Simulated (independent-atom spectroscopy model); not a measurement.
Data sheet for AuCl₂ from an independent-atom model

Density 5.848 g/cm³ (from a cell in the Crystallography Open Database); formula mass 268 g/mol; mass fractions Au 73.5 %, Cl 26.5 %.

**Neutron scattering length density.** Computed from tabulated neutron scattering lengths and cross sections; absorption goes as the wavelength, and magnetic scattering is left out.

Wavelength 1.798 Å.

```
Scattering length density                                : 3.55 × 10⁻⁶ Å⁻²
Critical q                                               : 0.0134 Å⁻¹
Absorption coefficient                                   : 2.18 cm⁻¹
Incoherent coefficient                                   : 0.145 cm⁻¹
N × coherent cross section (no crystal structure)        : 0.399 cm⁻¹
1/e length, absorption and incoherent                    : 4.31 mm
X-ray scattering length density at Cu Kα (rₑNΣf₁, Henke) : 40.6 × 10⁻⁶ Å⁻²
```

**Ion backscattering.** Simulated ion backscattering from a thin film (Rutherford cross sections with L'Ecuyer screening, mean atomic weights, no energy loss or resonances); ideal resolution, and atoms about as light as the ion give no peak.

Conditions: 1.5 MeV ⁴He ions, scattering angle 170°.

| energy (keV) | assignment | relative intensity | kinematic factor | cross section (b/sr) |
| --- | --- | --- | --- | --- |
| 956 | Cl | 9.2 | 0.6375 | 0.657 |
| 1384 | Au | 100.0 | 0.9225 | 14.3 |
